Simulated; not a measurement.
## Sn: the effect of functional

The system is Sn.

```xyz
1
Lattice="-1.7493 1.7989 2.3691 1.7493 -1.7989 2.3691 1.7493 1.7989 -2.3691" Properties=species:S:1:pos:R:3 pbc="T T T"
Sn    0.0000    0.0000    0.0000
```

This isn't the form of Sn at room conditions, which is tetragonal (white tin).

The cell isn't the ideal one: volume scaled by 1.04.

Alike in all runs:

| Property | Result |
| --- | --- |
| Program | unnamed code |
| Task | single point |
| Potentials or basis | all-electron LAPW, scalar-relativistic |
| Basis error allowed | 0.001 eV/atom |
| k mesh | 11 × 11 × 11 |
| Occupations | fermi-dirac, width 0.05 eV |
| Spin | no spin polarisation |

Question: One run gave: pressure -3.7 GPa. Which functional did it use?
A. PBEsol
B. r2SCAN
C. LDA

Answer: B.

| functional | cutoff | pressure (GPa) |
| --- | --- | --- |
| LDA | 150 eV (chosen from the basis error) | -6.1 |
| PBEsol | 149 eV (chosen from the basis error) | -5.0 |
| r2SCAN | 149 eV (chosen from the basis error) | -3.7 |

Wall-clock times: PBEsol single point, 31 s; LDA single point, 32 s; r2SCAN single point, 33 s. They ran on one thread of Intel Xeon at 2.5 GHz (Skylake/Cascade Lake). The times give a sense of scale, and aren't a controlled comparison. The hosts were shared, so the times are rough. The program was a development build.
